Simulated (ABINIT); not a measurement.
The system is HfS2.

```
CELL_PARAMETERS angstrom
3.63966 0.00000 0.00000
-1.81983 3.15204 0.00000
0.00000 0.00000 6.05556
ATOMIC_POSITIONS crystal
Hf 0.00000 0.00000 0.00000
S 0.33333 0.66667 0.23605
S 0.66667 0.33333 0.76395
```

The cell is a database's computed one.

Base run:

| Quantity | Value |
| --- | --- |
| Program | ABINIT 10.8.3 (patched build) |
| Functional | PBE0 |
| Potentials or basis | SPMS NC PBE v1.0 |
| Cutoff | 490 eV |
| k mesh | 6 × 6 × 4 |
| Occupations | fixed |
| Spin | no spin polarisation |

Its results: band gap on the k mesh 2.80 eV, indirect (least direct gap 3.66 eV); pressure 0.5 GPa; largest force 0.004 eV/Å.

Task: The run is repeated on the same cell with these changes: functional from PBE0 to PBE. What comes out?

Result: Band gap on the k mesh 1.24 eV, indirect (least direct gap 2.00 eV); pressure 1.6 GPa; largest force 0.192 eV/Å.

PBE0 gives the wider gap, since exact exchange removes part of the self-interaction.

Caveats: spin-orbit coupling is left out, which moves the levels of the heavy elements; this functional lacks dispersion, which binds the layers, so the pressure and a relaxed spacing across them are unreliable; the potentials were made for another functional, which shifts forces and pressure (some runs).

A k mesh can miss the band edges.

Wall time of the runs with 3 atoms in the input: PBE single point, 3.2 s; PBE0 single point, 30 min. They ran on 8 MPI ranks of Intel Xeon 6975P-C (Granite Rapids). Launch command: `mpirun --bind-to none -np 8 abinit run.abi > log 2>&1`. Each time covers all that its run computed. The hosts were shared with other jobs, which can slow a run.
